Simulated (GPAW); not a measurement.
TiAl:

```xyz
2
Lattice="3.1791 0.0000 0.0000 0.0000 3.1791 0.0000 0.0000 0.0000 3.1791" Properties=species:S:1:pos:R:3 pbc="T T T"
Ti    0.0000    0.0000    0.0000
Al    1.5895    1.5895    1.5895
```

The cell comes from a database or a generator and needn't be the stable form of this composition.

* Program: GPAW 26.7.0
* Task: relaxation of cell and atoms
* Functional: PBEsol
* Dispersion: D3
* Potentials or basis: PAW data sets generated in the run's folder for this functional
* Cutoff: 600 eV
* Basis: pw
* k mesh: 8 × 8 × 8
* Occupations: fermi-dirac, width 0.05 eV
* Spin: no spin polarisation

At the start: pressure -5.8 GPa; volume 16.06 Å³/atom.

Where does the relaxation end?

Over 4 steps the energy falls by 12.9 meV/atom and the volume is 15.27 Å³/atom (-4.9 %); space group Pm-3m (No. 221, to 0.05 Å).

Step by step:
| step | energy change (eV) | largest force (eV/Å) | pressure (GPa) | volume (Å³) |
| --- | --- | --- | --- | --- |
| 1 | 0.0000 | 0.0000 | -5.80 | 32.13 |
| 2 | -0.0118 | 0.0000 | -4.49 | 31.73 |
| 3 | -0.0256 | 0.0000 | 0.26 | 30.48 |
| 4 | -0.0258 | 0.0000 | -0.01 | 30.54 |

Final structure:
```
Ti Al
1.0
     3.12583    0.00000    0.00000
     0.00000    3.12583    0.00000
     0.00000    0.00000    3.12583
Ti Al
1 1
Direct
  0.00000 0.00000 0.00000
  0.50000 0.50000 0.50000
```

Caveat: the real-space grid changes only in steps as the cell moves; pairwise dispersion overbinds metals, which lowers pressure and volume.

Timing: the PBEsol+D3 cell relaxation behind this (2 atoms in its input) took 49 s of wall time on one thread of Intel Xeon Platinum 8259CL (Skylake/Cascade Lake). The host was shared with other jobs.
